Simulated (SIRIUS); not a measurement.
# LaSe (Fm-3m) in SIRIUS: convergence with density tol

Aim: find how far density tol must go before the results for LaSe settle, at PBE. This setting moves, with any that are tied to it; all else stays.

Program: SIRIUS 7.10.0. These are calculated values, not measurements. Logs are shortened: lines on timing, memory, paths and dates and some standing lists are left out, and cuts for length are marked. The log counts tension as positive stress, the text compression.

## (1) Starting point

It takes space group Fm-3m (No. 225, cubic). Conventional cell: a = 6.060 Å, b = 6.060 Å, c = 6.060 Å, α = 90.00°, β = 90.00°, γ = 90.00°. La (site symmetry m-3m) has 6 Se at 3.03 Å as nearest neighbours. Around Se (site symmetry m-3m) lie 6 La at 3.03 Å.

## (2) With density tol 0.01

The input, sirius.json:

```json
{
  "control": {
    "processing_unit": "cpu",
    "verbosity": 2,
    "num_bands_to_print": 26,
    "print_forces": true,
    "print_stress": true
  },
  "parameters": {
    "electronic_structure_method": "pseudopotential",
    "xc_functionals": ["XC_GGA_X_PBE", "XC_GGA_C_PBE"],
    "gk_cutoff": 10.5,
    "pw_cutoff": 21.0,
    "ngridk": [6, 6, 6],
    "shiftk": [0, 0, 0],
    "smearing": "fermi_dirac",
    "smearing_width": 0.0018374661,
    "num_bands": 26,
    "num_mag_dims": 0,
    "num_dft_iter": 100,
    "energy_tol": 0.01,
    "density_tol": 0.01
  },
  "iterative_solver": {
    "type": "davidson",
    "min_tolerance": 1e-10
  },
  "mixer": {
    "type": "anderson",
    "beta": 0.7,
    "max_history": 8
  },
  "settings": {
    "tol_ne": 1e-10
  },
  "unit_cell": {
    "lattice_vectors": [
      [0.0, 5.725870157616, 5.725870157616],
      [5.725870157616, 0.0, 5.725870157616],
      [5.725870157616, 5.725870157616, 0.0]
    ],
    "atom_coordinate_units": "lattice",
    "atom_types": ["La", "Se"],
    "atom_files": {
      "Se": "Se.json",
      "La": "La.json"
    },
    "atoms": {
      "La": [
        [0.0, 0.0, 0.0]
      ],
      "Se": [
        [0.5, 0.5, 0.5]
      ]
    }
  }
}
```

Potentials or basis: PseudoDojo 0.5 PBE stringent (scalar relativistic).

Command:

```bash
> upf_to_json Se.upf
> upf_to_json La.upf
> OMP_NUM_THREADS=1 sirius.scf --input=sirius.json --output=out.json --task=0
```

Standard output:

```text
[info] SIRIUS version : 7.10.0
[info] number of MPI ranks           : 1
[info] MPI grid                      : 1 1
[info] maximum number of OMP threads : 1
[fft] FFT context for density and potential
[fft] =====================================
[fft]   comm size                             : 1
[fft]   plane wave cutoff                     : 21
[fft]   grid size                             : 60 60 60   total : 216000
[fft]   grid limits                           : -29 30   -29 30   -29 30
[fft]   number of G-vectors within the cutoff : 29384
[fft]   local number of G-vectors             : 29384
[fft]   number of G-shells                    : 1518
[fft] FFT context for coarse grid
[fft] =====================================
[fft]   comm size                             : 1
[fft]   plane wave cutoff                     : 21
[fft]   grid size                             : 60 60 60   total : 216000
[fft]   grid limits                           : -29 30   -29 30   -29 30
[fft]   number of G-vectors within the cutoff : 29384
[fft]   local number of G-vectors             : 29384
[fft]   number of G-shells                    : 1518
[unit cell] lattice vectors
[unit cell]   a1 :       0.0000000000      5.7258701576      5.7258701576
[unit cell]   a2 :       5.7258701576      0.0000000000      5.7258701576
[unit cell]   a3 :       5.7258701576      5.7258701576      0.0000000000
[unit cell] reciprocal lattice vectors
[unit cell]   b1 :      -0.5486664153      0.5486664153      0.5486664153
[unit cell]   b2 :       0.5486664153     -0.5486664153      0.5486664153
[unit cell]   b3 :       0.5486664153      0.5486664153     -0.5486664153
[unit cell] unit cell volume :       375.45205202 [a.u.^3]
[unit cell] 1/sqrt(omega)    :         0.05160868
[unit cell] MT volume        :         0.00000000 ( 0.00%)
[unit cell] IT volume        :       375.45205202 (100.00%)
[unit cell] number of atom types : 2
[unit cell] type id : 0 symbol : La mt_radius :  18.110000 num_atoms : 1
[unit cell] type id : 1 symbol : Se mt_radius :  12.130000 num_atoms : 1
[unit cell] total number of atoms : 2
[unit cell] number of symmetry classes : 2
[unit cell] number of PAW atoms : 0
[unit cell] atom id  type id  class id             position                      vector_field
[unit cell] ------------------------------------------------------------------------------------------
[unit cell]      0        0        0      0.00000   0.00000   0.00000      0.00000   0.00000   0.00000
[unit cell]      1        1        1      0.50000   0.50000   0.50000      0.00000   0.00000   0.00000
[unit cell] atom id         position (Cartesian, a.u.)
[unit cell] ---------------------------------------------
[unit cell]      0       0.000000    0.000000    0.000000
[unit cell]      1       5.725870    5.725870    5.725870
[unit cell] class id : 0 atom id : 0
[unit cell] class id : 1 atom id : 1
[unit cell] minimum bond length:     5.725870
[unit cell] total number of pseudo wave-functions: 23
[sym] space group number   : 225
[sym] international symbol : Fm-3m
[... 394 lines left out ...]
[find] one-electron contribution      :    -325.74172358 (Ha),    -651.48344715 (Ry)
[find] hartree contribution           :     154.17579617
[find] xc contribution                :     -37.30131247
[find] ewald contribution             :    -164.64867894
[find] PAW contribution               :       0.00000000
[find] smearing (-TS)                 :      -0.00029221
[find] SCF correction                 :      -0.00000314
[find] Total energy                   :    -373.51592195 (Ha),    -747.03184390 (Ry)
[find] Free energy (E-TS)             :    -373.51621416 (Ha),    -747.03242832 (Ry)
[find] band gap (eV)                  :       0.00000000
[find] Efermi                         :       0.47694130
[find] iteration : 19, RMS : 5.475788538178e-08, energy difference : -3.533386916388e-10
[find] Hartree energy of density residual : 2.058691463368e-12
[find] bands are converged : false
[find] iterative solver converged : true
[find] converged after 20 SCF iterations!
[find] Charges and magnetic moments
[find] --------------------------------------------------------------------------------
[find] total charge          : 35.000000
[find] Energy
[find] --------------------------------------------------------------------------------
[find] valence_eval_sum               :     -57.45350389
[find] <rho|V^{XC}>                   :     -40.06337266
[find] <rho|E^{XC}>                   :     -37.30131247
[find] <mag|B^{XC}>                   :       0.00000000
[find] <rho|V^{H}>                    :     308.35159234
[find] one-electron contribution      :    -325.74172358 (Ha),    -651.48344715 (Ry)
[find] hartree contribution           :     154.17579617
[find] xc contribution                :     -37.30131247
[find] ewald contribution             :    -164.64867894
[find] PAW contribution               :       0.00000000
[find] smearing (-TS)                 :      -0.00029221
[find] SCF correction                 :      -0.00000314
[find] Total energy                   :    -373.51592195 (Ha),    -747.03184390 (Ry)
[find] Free energy (E-TS)             :    -373.51621416 (Ha),    -747.03242832 (Ry)
[find] band gap (eV)                  :       0.00000000
[find] Efermi                         :       0.47694130
[ground_state] === stress tensor components [kbar] ===
[ground_state] === stress_kin ===
[ground_state] -81025.348125   -0.000000   -0.000000
[ground_state]    -0.000000-81025.348125    0.000000
[ground_state]    -0.000000    0.000000-81025.348125
[ground_state] === stress_har ===
[ground_state] -40271.524326   -0.000000    0.000000
[ground_state]    -0.000000-40271.524326    0.000000
[ground_state]     0.000000    0.000000-40271.524326
[ground_state] === stress_ewald ===
[ground_state] 43007.096079    0.000000    0.000000
[ground_state]     0.00000043007.096079   -0.000000
[ground_state]     0.000000   -0.00000043007.096079
[ground_state] === stress_vloc ===
[ground_state] 32198.107265    0.000000   -0.000000
[ground_state]     0.00000032198.107265   -0.000000
[ground_state]    -0.000000   -0.00000032198.107265
[ground_state] === stress_xc ===
[ground_state]  2502.970341    0.000000    0.000000
[ground_state]     0.000000 2502.970341   -0.000000
[ground_state]     0.000000   -0.000000 2502.970341
[ground_state] === stress_core ===
[ground_state]  6136.276368    0.000000   -0.000000
[ground_state]     0.000000 6136.276368   -0.000000
[ground_state]    -0.000000   -0.000000 6136.276368
[ground_state] === stress_nonloc ===
[ground_state] 37437.222073    0.000000   -0.000000
[ground_state]     0.00000037437.222073   -0.000000
[ground_state]    -0.000000   -0.00000037437.222073
[ground_state] === stress_us_nl ===
[ground_state] 37437.222073    0.000000   -0.000000
[ground_state]     0.00000037437.222073   -0.000000
[ground_state]    -0.000000   -0.00000037437.222073
[ground_state] === stress_total ===
[ground_state]   -15.200324    0.000000   -0.000000
[ground_state]     0.000000  -15.200324   -0.000000
[ground_state]    -0.000000   -0.000000  -15.200324
[ground_state] ==== total Forces in Ha/bohr =====
[ground_state] atom:    0, force:       0.0000000      0.0000000      0.0000000
[ground_state] atom:    1, force:       0.0000000      0.0000000      0.0000000
[ground_state] ==== ultrasoft contribution from Qij =====
[ground_state] atom:    0, force:       0.0000000      0.0000000      0.0000000
[ground_state] atom:    1, force:       0.0000000      0.0000000      0.0000000
[ground_state] ==== non-local contribution from Beta-projector =====
[ground_state] atom:    0, force:       0.0000000      0.0000000      0.0000000
[ground_state] atom:    1, force:       0.0000000      0.0000000      0.0000000
[ground_state] ==== contribution from local potential =====
[ground_state] atom:    0, force:       0.0000000      0.0000000      0.0000000
[ground_state] atom:    1, force:       0.0000000      0.0000000      0.0000000
[ground_state] ==== contribution from core density =====
[ground_state] atom:    0, force:       0.0000000      0.0000000      0.0000000
[ground_state] atom:    1, force:       0.0000000      0.0000000      0.0000000
[ground_state] ==== Ewald forces from ions =====
[ground_state] atom:    0, force:       0.0000000      0.0000000      0.0000000
[ground_state] atom:    1, force:       0.0000000      0.0000000      0.0000000
[~DFT_ground_state] local op. applied: 17980
[~DFT_ground_state] evp. work count: 2644.12
[~DFT_ground_state] number of iterative solver steps: 1167
```

It took 2.4 min on 1 thread of Arm Neoverse V1, shared host; peak memory 0.58 GiB.

Results:

```yaml
Free_energy: -10163.8940 eV
Pressure: 1.5 GPa
Band_gap_on_the_k_mesh: none (metal or under the smearing width)
```

## (3) With density tol 0.001

Edit sirius.json of step 2 so:

```diff
@@ -20,4 +20,4 @@
     "num_dft_iter": 100,
-    "energy_tol": 0.01,
-    "density_tol": 0.01
+    "energy_tol": 0.001,
+    "density_tol": 0.001
   },
```

Potentials or basis: PseudoDojo 0.5 PBE stringent (scalar relativistic).

Command:

```bash
> upf_to_json Se.upf
> upf_to_json La.upf
> OMP_NUM_THREADS=1 sirius.scf --input=sirius.json --output=out.json --task=0
```

It took 2.3 min on 1 thread of Arm Neoverse V1, shared host; peak memory 0.58 GiB.

Results:

| Item | Value |
| --- | --- |
| Free energy | -10163.8940 eV |
| Pressure | 1.5 GPa |
| Band gap on the k mesh | none (metal or under the smearing width) |

## (4) With density tol 0.0001

Edit sirius.json of step 3 so:

```diff
@@ -20,4 +20,4 @@
     "num_dft_iter": 100,
-    "energy_tol": 0.001,
-    "density_tol": 0.001
+    "energy_tol": 0.0001,
+    "density_tol": 0.0001
   },
```

Command:

```bash
> upf_to_json Se.upf
> upf_to_json La.upf
> OMP_NUM_THREADS=1 sirius.scf --input=sirius.json --output=out.json --task=0
```

Wall time 2.3 min (1 thread of Arm Neoverse V1, shared host); peak memory 0.58 GiB.

Results (log left out):

```
Free energy            : -10163.8940 eV
Pressure               : 1.5 GPa
Band gap on the k mesh : none (metal or under the smearing width)
```

## (5) With density tol 1e-05

Edit sirius.json of step 4 so:

```diff
@@ -20,4 +20,4 @@
     "num_dft_iter": 100,
-    "energy_tol": 0.0001,
-    "density_tol": 0.0001
+    "energy_tol": 1e-05,
+    "density_tol": 1e-05
   },
```

Command:

```bash
> upf_to_json Se.upf
> upf_to_json La.upf
> OMP_NUM_THREADS=1 sirius.scf --input=sirius.json --output=out.json --task=0
```

It took 2.4 min on 1 thread of Arm Neoverse V1, shared host; peak memory 0.58 GiB.

The run converged. Its results:

| Item | Value |
| --- | --- |
| Free energy | -10163.8940 eV |
| Pressure | 1.5 GPa |
| Band gap on the k mesh | none (metal or under the smearing width) |

## (6) With density tol 1e-06

Edit sirius.json of step 5 so:

```diff
@@ -20,4 +20,4 @@
     "num_dft_iter": 100,
-    "energy_tol": 1e-05,
-    "density_tol": 1e-05
+    "energy_tol": 1e-06,
+    "density_tol": 1e-06
   },
```

Potentials or basis: PseudoDojo 0.5 PBE stringent (scalar relativistic).

Command:

```bash
> upf_to_json Se.upf
> upf_to_json La.upf
> OMP_NUM_THREADS=1 sirius.scf --input=sirius.json --output=out.json --task=0
```

It took 2.3 min on 1 thread of Arm Neoverse V1, shared host; peak memory 0.58 GiB.

It converged, with:

```yaml
Free_energy: -10163.8940 eV
Pressure: 1.5 GPa
Band_gap_on_the_k_mesh: none (metal or under the smearing width)
```

## (7) With density tol 1e-07

Edit sirius.json of step 6 so:

```diff
@@ -20,4 +20,4 @@
     "num_dft_iter": 100,
-    "energy_tol": 1e-06,
-    "density_tol": 1e-06
+    "energy_tol": 1e-07,
+    "density_tol": 1e-07
   },
```

Command:

```bash
> upf_to_json Se.upf
> upf_to_json La.upf
> OMP_NUM_THREADS=1 sirius.scf --input=sirius.json --output=out.json --task=0
```

It took 2.3 min on 1 thread of Arm Neoverse V1, shared host; peak memory 0.58 GiB.

Results (log left out):

| Quantity | Value |
| --- | --- |
| Free energy | -10163.8940 eV |
| Pressure | 1.5 GPa |
| Band gap on the k mesh | none (metal or under the smearing width) |

## (8) The series at a glance

| density tol | energy less the tightest run, at zero smearing (meV/atom) | SCF cycles | CPU time (s) | peak memory (GiB) |
| --- | --- | --- | --- | --- |
| 0.01 | 0.00 | 20 | 150 | 0.58 |
| 0.001 | 0.00 | 20 | 140 | 0.58 |
| 0.0001 | 0.00 | 20 | 140 | 0.58 |
| 1e-05 | 0.00 | 20 | 140 | 0.58 |
| 1e-06 | 0.00 | 20 | 140 | 0.58 |
| 1e-07 | 0.00 | 20 | 140 | 0.58 |

Against the tightest run, the energy stays within 1 meV/atom from 0.01 on. The tightest run that finished is the yardstick and may itself not be fully converged.
